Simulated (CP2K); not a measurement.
# Cu (Fm-3m) in CP2K: settings compared

The runs below take Cu through single point, electron localisation function, with RPBE, r2SCAN+D3(BJ)+U, BP86+D3(BJ).

Everything below comes from runs of CP2K 2026.2. Logs are shortened: lines on timing, memory, paths and dates and some standing lists are left out, and cuts for length are marked.

**1. The structure**

Symmetry: Fm-3m, No. 225, cubic system. The conventional cell has a = 3.615 Å, b = 3.615 Å, c = 3.615 Å, α = 90.00°, β = 90.00°, γ = 90.00°. Cu (site symmetry m-3m) is surrounded by 12 Cu at 2.56 Å.

**2. Single point, RPBE**

cu_scf.inp

```
&GLOBAL
  PROJECT cu_scf
  RUN_TYPE ENERGY_FORCE
  PRINT_LEVEL LOW
&END GLOBAL
&FORCE_EVAL
  METHOD QS
  STRESS_TENSOR ANALYTICAL
  &DFT
    BASIS_SET_FILE_NAME BASIS_MOLOPT
    POTENTIAL_FILE_NAME GTH_POTENTIALS
    &MGRID
      CUTOFF 450
      REL_CUTOFF 60
      NGRIDS 5
    &END MGRID
    &QS
      METHOD GPW
      EPS_DEFAULT 1.0E-10
    &END QS
    &KPOINTS
      SCHEME MONKHORST-PACK 10 10 10
      GAMMA_CENTERED T
      SYMMETRY T
      SYMMETRY_BACKEND SPGLIB
    &END KPOINTS
    &SCF
      SCF_GUESS ATOMIC
      EPS_SCF 1.0E-6
      MAX_SCF 100
      ADDED_MOS 11
      CHOLESKY OFF
      EPS_EIGVAL 1.0E-7
      &DIAGONALIZATION ON
        ALGORITHM STANDARD
      &END DIAGONALIZATION
      &MIXING ON
        METHOD BROYDEN_MIXING
        ALPHA 0.4
        BETA 1.5
        NBUFFER 8
      &END MIXING
      &SMEAR ON
        METHOD FERMI_DIRAC
        ELECTRONIC_TEMPERATURE [K] 116.045
      &END SMEAR
    &END SCF
    &XC
      &XC_FUNCTIONAL
        &GGA_X_RPBE
        &END GGA_X_RPBE
        &GGA_C_PBE
        &END GGA_C_PBE
      &END XC_FUNCTIONAL
    &END XC
    &PRINT
      &KPOINTS ON
      &END KPOINTS
      &MULLIKEN ON
      &END MULLIKEN
      &MO ON
        ENERGIES T
        OCCUPATION_NUMBERS T
        &EACH
          QS_SCF 0
        &END EACH
        ADD_LAST NUMERIC
      &END MO
    &END PRINT
  &END DFT
  &SUBSYS
    &CELL
      A 2.5561910140 0.0000000000 0.0000000000
      B 1.2780955070 2.2137263550 0.0000000000
      C 1.2780955070 0.7379087850 2.0871212231
      PERIODIC XYZ
    &END CELL
    &COORD
      SCALED
      Cu  0.0000000000 0.0000000000 0.0000000000
    &END COORD
    &KIND Cu
      BASIS_SET DZVP-MOLOPT-SR-GTH-q11
      POTENTIAL GTH-PBE-q11
    &END KIND
    &PRINT
      &ATOMIC_COORDINATES ON
      &END ATOMIC_COORDINATES
      &CELL ON
      &END CELL
    &END PRINT
  &END SUBSYS
  &PRINT
    &FORCES ON
    &END FORCES
    &STRESS_TENSOR ON
    &END STRESS_TENSOR
  &END PRINT
&END FORCE_EVAL
```

Potentials or basis: GTH_POTENTIALS Cu GTH-PBE-q11; DZVP-MOLOPT-SR-GTH basis.

Started as:

```bash
$ OMP_NUM_THREADS=1 cp2k.psmp -i cu_scf.inp -o cu_scf.out
```

cu_scf.out:

```text

 CP2K| version string:                                       CP2K version 2026.2
 CP2K| Input file name                                                cu_scf.inp

 GLOBAL| Force Environment number                                              1
 GLOBAL| Basis set file name                                        BASIS_MOLOPT
 GLOBAL| Potential file name                                      GTH_POTENTIALS
 GLOBAL| MM Potential file name                                     MM_POTENTIAL
 GLOBAL| Coordinate file name                                      __STD_INPUT__
 GLOBAL| Method name                                                        CP2K
 GLOBAL| Project name                                                     cu_scf
 GLOBAL| Run type                                                   ENERGY_FORCE
 GLOBAL| FFT library                                                       FFTW3
[... 6 lines left out ...]
 GLOBAL| Total number of message passing processes                             1
 GLOBAL| Number of threads for this process                                    1
 GLOBAL| CPU model name                                                  UNKNOWN

 CELL| Volume [angstrom^3]:                                            11.810408
 CELL| Vector a [angstrom]:       2.556     0.000     0.000   |a| =     2.556191
 CELL| Vector b [angstrom]:       1.278     2.214     0.000   |b| =     2.556191
 CELL| Vector c [angstrom]:       1.278     0.738     2.087   |c| =     2.556191
 CELL| Angle (b,c), alpha [degree]:                                    60.000000
 CELL| Angle (a,c), beta  [degree]:                                    60.000000
 CELL| Angle (a,b), gamma [degree]:                                    60.000000
 CELL| Numerically orthorhombic:                                              NO
 CELL| Periodicity                                                           XYZ

 CELL_REF| Volume [angstrom^3]:                                        11.810408
 CELL_REF| Vector a [angstrom     2.556     0.000     0.000   |a| =     2.556191
 CELL_REF| Vector b [angstrom     1.278     2.214     0.000   |b| =     2.556191
 CELL_REF| Vector c [angstrom     1.278     0.738     2.087   |c| =     2.556191
 CELL_REF| Angle (b,c), alpha [degree]:                                60.000000
 CELL_REF| Angle (a,c), beta  [degree]:                                60.000000
 CELL_REF| Angle (a,b), gamma [degree]:                                60.000000
 CELL_REF| Numerically orthorhombic:                                          NO
 CELL_REF| Periodicity                                                       XYZ
[... 9 lines left out ...]
 TOTAL NUMBERS AND MAXIMUM NUMBERS

  Total number of            - Atomic kinds:                                   1
                             - Atoms:                                          1
                             - Shell sets:                                     1
                             - Shells:                                         7
                             - Primitive Cartesian functions:                  6
                             - Cartesian basis functions:                     30
                             - Spherical basis functions:                     25

  Maximum angular momentum of the orbital basis functions:                     3

 MODULE QUICKSTEP: ATOMIC COORDINATES IN ANGSTROM

   Atom Kind Element         X             Y             Z       Z(eff)     Mass
      1    1 Cu   29      0.000000      0.000000      0.000000  11.0000  63.5460

 SCF PARAMETERS         Density guess:                                    ATOMIC
                        --------------------------------------------------------
                        max_scf:                                             100
[... 7 lines left out ...]
                        --------------------------------------------------------
                        level_shift [a.u.]:                             0.000000
                        added MOs                                        11    0
                        --------------------------------------------------------
                        Mixing method:                            BROYDEN_MIXING
                                                charge density mixing in g-space
                        --------------------------------------------------------
                        Smear method:                                FERMI_DIRAC
                        Electronic temperature [K]:                        116.0
                        Electronic temperature [a.u.]:                  3.67E-04
                        Accuracy threshold:                             1.00E-10
                        --------------------------------------------------------
                        No outer SCF

 *******************************************************************************
                                    Kpoints
 *******************************************************************************
 BRILLOUIN| K-point scheme                                        Monkhorst-Pack
 BRILLOUIN| K-Point grid                                            10   10   10
 BRILLOUIN| Gamma-centered k-point mesh                                     ON
 BRILLOUIN| K-point symmetry accuracy                               0.100000E-05
 BRILLOUIN| K-Point point group symmetrization                                ON
 BRILLOUIN| Symmetry backend                                             SPGLIB
 BRILLOUIN| Symmetry reduction method                                    SPGLIB
 BRILLOUIN| Wavefunction type                                            COMPLEX
 BRILLOUIN| List of Kpoints [2 Pi/Bohr]                                       47
 BRILLOUIN| Number           Weight            X              Y              Z
 BRILLOUIN|     1           0.00800       -0.40000       -0.40000       -0.40000
 BRILLOUIN|     2           0.02400       -0.40000       -0.40000       -0.30000
 BRILLOUIN|     3           0.02400       -0.40000       -0.40000       -0.20000
 BRILLOUIN|     4           0.02400       -0.40000       -0.40000       -0.10000
 BRILLOUIN|     5           0.00600       -0.40000       -0.40000        0.00000
 BRILLOUIN|     6           0.02400       -0.40000       -0.40000        0.10000
[... 32 lines left out ...]
 BRILLOUIN|    39           0.00800       -0.20000       -0.20000       -0.20000
 BRILLOUIN|    40           0.02400       -0.20000       -0.20000       -0.10000
 [... further k-points ...]
 *******************************************************************************

 Extrapolation method: initial_guess

 Number of electrons:                                                         11
 Number of occupied orbitals:                                                  6
 Number of molecular orbitals:                                                17

 Number of orbital functions:                                                 25
 Number of independent orbital functions:                                     25

 SCF WAVEFUNCTION OPTIMIZATION

  Step     Update method      Time    Convergence         Total energy    Change
  ------------------------------------------------------------------------------
     1 NoMix/Diag. 0.40E+00    7.1     0.25151229       -48.1744270780 -4.82E+01
     2 Broy./Diag. 0.40E+00    6.7     0.19424255       -49.2284083671 -1.05E+00
     3 Broy./Diag. 0.40E+00    6.8     0.01581888       -48.2662820497  9.62E-01
     4 Broy./Diag. 0.40E+00    6.7     0.00782630       -48.1724323406  9.38E-02
     5 Broy./Diag. 0.40E+00    6.7     0.00287259       -48.1453690593  2.71E-02
     6 Broy./Diag. 0.40E+00    6.7     0.00035169       -48.1576525489 -1.23E-02
     7 Broy./Diag. 0.40E+00    6.7     0.00018777       -48.1549969291  2.66E-03
     8 Broy./Diag. 0.40E+00    6.7     0.00011383       -48.1539900965  1.01E-03
     9 Broy./Diag. 0.40E+00    6.7     0.00000763       -48.1544680347 -4.78E-04
    10 Broy./Diag. 0.40E+00    6.8     0.00001407       -48.1545051877 -3.72E-05
    11 Broy./Diag. 0.40E+00    6.7     0.00000026       -48.1544778860  2.73E-05

  *** SCF run converged in    11 steps ***

  Electronic density on regular grids:        -10.9999999840        0.0000000160
  Core density on regular grids:               10.9999999987       -0.0000000013
  Total charge density on r-space grids:        0.0000000147
  Total charge density g-space grids:           0.0000000147

  Overlap energy of the core charge distribution:               0.00000001741095
  Self energy of the core charge distribution:                -64.40277321630049
  Core Hamiltonian energy:                                     21.82478688567421
  Hartree energy:                                               2.23363246440669
  Exchange-correlation energy:                                 -7.81011328522109
  Electronic entropic energy:                                  -0.00001075195772
  Fermi energy:                                                 0.23034760470475

  Total energy:                                               -48.15447788598901
  Total energy (extrapolated to T->0):                        -48.15447251001015

 MO| EIGENVALUES AND OCCUPATION NUMBERS FOR K POINT 1
 MO|
 MO|  Index      Eigenvalue [a.u.]        Eigenvalue [eV]             Occupation
 MO|      1               0.038651               1.051748               2.000000
 MO|      2               0.121264               3.299768               2.000000
 MO|      3               0.121264               3.299772               2.000000
 MO|      4               0.152095               4.138705               2.000000
 MO|      5               0.168230               4.577764               2.000000
 MO|      6               0.168230               4.577768               2.000000
[... 9 lines left out ...]
 MO|     16               2.516988              68.490728               0.000000
 MO|     17               2.516993              68.490869               0.000000
 MO| Sum:                                                              12.000000
 MO| E(Fermi):            0.230348 a.u.          6.268077 eV
 MO| Band gap:            0.292485 a.u.          7.958924 eV

 MO| EIGENVALUES AND OCCUPATION NUMBERS FOR K POINT 2
 MO|
 MO|  Index      Eigenvalue [a.u.]        Eigenvalue [eV]             Occupation
 MO|      1               0.037581               1.022621               2.000000
 MO|      2               0.116346               3.165938               2.000000
 MO|      3               0.121534               3.307104               2.000000
 MO|      4               0.126965               3.454883               2.000000
 MO|      5               0.169623               4.615684               2.000000
 MO|      6               0.181227               4.931444               2.000000
[... 275 lines left out ...]
 MO| EIGENVALUES AND OCCUPATION NUMBERS FOR K POINT 14
 MO|
 MO|  Index      Eigenvalue [a.u.]        Eigenvalue [eV]             Occupation
 MO|      1               0.060747               1.653008               2.000000
 MO|      2               0.079596               2.165921               2.000000
 MO|      3               0.141324               3.845629               2.000000
 MO|      4               0.164709               4.481965               2.000000
 MO|      5               0.170917               4.650898               2.000000
 MO|      6               0.253026               6.885183               0.000000
[... 9 lines left out ...]
 MO|     16               2.394171              65.148707               0.000000
 MO|     17               2.438019              66.341874               0.000000
 MO| Sum:                                                              10.000000
 MO| E(Fermi):            0.230348 a.u.          6.268077 eV

 [... the levels of further k-points ...]

 !-----------------------------------------------------------------------------!
                     Mulliken Population Analysis

 #  Atom  Element  Kind  Atomic population                           Net charge
       1     Cu       1         11.000000                              0.000000
 # Total charge                             11.000000                  0.000000

 !-----------------------------------------------------------------------------!

 ENERGY| Total FORCE_EVAL ( QS ) energy [hartree]            -48.154477519524562

 FORCES| Atomic forces [hartree/bohr]
 FORCES|   Atom     x               y               z               |f|
 FORCES|      1  1.01788426E-15 -1.29599410E-15 -7.40499342E-15   7.58614636E-15
 FORCES| Sum     1.01788426E-15 -1.29599410E-15 -7.40499342E-15
 FORCES| Total atomic force                                       7.58614636E-15

 STRESS| Analytical stress tensor [bar]
 STRESS|                        x                   y                   z
 STRESS|      x        8.78918057927E+04  -2.88657499121E+01  -2.04472359844E+01
 STRESS|      y       -2.88657499121E+01   8.79251009600E+04  -1.18213630097E+01
 STRESS|      z       -2.04472359844E+01  -1.18213630097E+01   8.79332715922E+04
 STRESS| 1/3 Trace                                             8.79167261150E+04
 STRESS| Determinant                                           6.79539046499E+14

 STRESS| Eigenvectors and eigenvalues of the analytical stress tensor [bar]
 STRESS|                        1                   2                   3
 STRESS| Eigenvalues   8.78667458700E+04   8.79416563003E+04   8.79417761746E+04
 STRESS|      x           0.815988154316     -0.322321859191     -0.479866597196
 STRESS|      y           0.471409870468     -0.109414580086      0.875100670603
 STRESS|      z           0.334568477357      0.940285631472     -0.062664704631
```

It took 93 s on 1 thread of Arm Neoverse V1, shared host; peak memory 0.26 GiB.

Results:

```
Free energy            : -1310.3500 eV
Pressure               : 8.8 GPa
Band gap on the k mesh : none (metal or under the smearing width)
```

Caveat: the potentials were made for another functional, which shifts forces and pressure; the basis of atomic orbitals isn't converged, which shifts pressures, moduli and gaps.

**3. Single point, RPBE**

cu_scf.py

```python
from ase.io import read
from ase.calculators.cp2k import CP2K

atoms = read('Cu.cif')

inp = """
&FORCE_EVAL
  &DFT
    BASIS_SET_FILE_NAME BASIS_MOLOPT
    POTENTIAL_FILE_NAME GTH_POTENTIALS
    &MGRID
      CUTOFF 450
      REL_CUTOFF 60
      NGRIDS 5
    &END MGRID
    &QS
      METHOD GPW
      EPS_DEFAULT 1.0E-10
    &END QS
    &KPOINTS
      SCHEME MONKHORST-PACK 10 10 10
      GAMMA_CENTERED T
    &END KPOINTS
    &SCF
      SCF_GUESS ATOMIC
      EPS_SCF 1.0E-6
      MAX_SCF 100
      ADDED_MOS 11
      CHOLESKY OFF
      EPS_EIGVAL 1.0E-7
      &DIAGONALIZATION ON
        ALGORITHM STANDARD
      &END DIAGONALIZATION
      &MIXING ON
        METHOD BROYDEN_MIXING
        ALPHA 0.4
        BETA 1.5
        NBUFFER 8
      &END MIXING
      &SMEAR ON
        METHOD FERMI_DIRAC
        ELECTRONIC_TEMPERATURE [K] 116.045
      &END SMEAR
    &END SCF
    &XC
      &XC_FUNCTIONAL
        &GGA_X_RPBE
        &END GGA_X_RPBE
        &GGA_C_PBE
        &END GGA_C_PBE
      &END XC_FUNCTIONAL
    &END XC
    &PRINT
      &KPOINTS ON
      &END KPOINTS
      &MULLIKEN ON
      &END MULLIKEN
      &MO ON
        ENERGIES T
        OCCUPATION_NUMBERS T
        &EACH
          QS_SCF 0
        &END EACH
        ADD_LAST NUMERIC
      &END MO
    &END PRINT
  &END DFT
  &SUBSYS
    &KIND Cu
      BASIS_SET DZVP-MOLOPT-SR-GTH-q11
      POTENTIAL GTH-PBE-q11
    &END KIND
    &PRINT
      &ATOMIC_COORDINATES ON
      &END ATOMIC_COORDINATES
      &CELL ON
      &END CELL
    &END PRINT
  &END SUBSYS
  &PRINT
    &FORCES ON
    &END FORCES
  &END PRINT
&END FORCE_EVAL
"""
calc = CP2K(command='cp2k.psmp -s', label='cu_scf', inp=inp, print_level='LOW', stress_tensor=True,
            basis_set=None, basis_set_file=None, pseudo_potential=None, potential_file=None,
            xc=None, cutoff=None, max_scf=None, uks=None, multiplicity=None, poisson_solver=None, force_eval_method='Quickstep')
atoms.calc = calc

print('energy (eV):', atoms.get_potential_energy())
print('forces (eV/A):')
print(atoms.get_forces())
print('stress (eV/A^3, Voigt):', atoms.get_stress())
```

Cu.cif

```cif
data_Cu
_cell_length_a 2.55619101
_cell_length_b 2.55619101
_cell_length_c 2.55619101
_cell_angle_alpha 60.00000000
_cell_angle_beta 60.00000000
_cell_angle_gamma 60.00000000
_space_group_name_H-M_alt 'P1'
_space_group_name_Hall 'P 1'
_space_group_IT_number 1
loop_
_space_group_symop_operation_xyz
'x,y,z'
loop_
_atom_site_label
_atom_site_type_symbol
_atom_site_symmetry_multiplicity
_atom_site_Wyckoff_symbol
_atom_site_fract_x
_atom_site_fract_y
_atom_site_fract_z
_atom_site_occupancy
Cu1 Cu 1 a 0.0000000000 0.0000000000 0.0000000000 1
```

Potentials or basis: GTH_POTENTIALS Cu GTH-PBE-q11; DZVP-MOLOPT-SR-GTH basis.

Started as:

```bash
$ OMP_NUM_THREADS=1 python cu_scf.py
```

Wall time 1.8 min (1 thread of Arm Neoverse V1, shared host); peak memory 0.28 GiB.

The run converged. Its results:

```
Free energy            : -1310.3500 eV
Pressure               : 8.8 GPa
Band gap on the k mesh : none (metal or under the smearing width)
```

Levels at points of the mesh, in eV from the Fermi level:
```tsv
k point	band 2	band 3	band 4	band 5	band 6	band 7	band 8	band 9
(0.00, 0.00, 0.00)	-2.97	-2.97	-2.97	-2.17	-2.17	26.83	26.83	26.83
(0.00, 0.00, 0.50)	-3.01	-3.01	-1.58	-1.58	-0.87	3.99	22.70	22.70
(0.00, 0.50, 0.00)	-3.01	-3.01	-1.58	-1.58	-0.87	3.99	22.70	22.70
(0.00, 0.50, 0.50)	-4.35	-1.62	-1.42	-1.42	1.68	7.49	13.59	13.59
(0.50, 0.00, 0.00)	-3.01	-3.01	-1.58	-1.58	-0.87	3.99	22.70	22.70
(0.50, 0.00, 0.50)	-4.35	-1.62	-1.42	-1.42	1.68	7.49	13.59	13.59
(0.50, 0.50, 0.00)	-4.35	-1.62	-1.42	-1.42	1.68	7.49	13.59	13.59
(0.50, 0.50, 0.50)	-3.01	-3.01	-1.58	-1.58	-0.87	3.99	22.70	22.70
```

Caveat: the potentials were made for another functional, which shifts forces and pressure; the basis of atomic orbitals isn't converged, which shifts pressures, moduli and gaps.

(Part 1 of 2 ends here.)
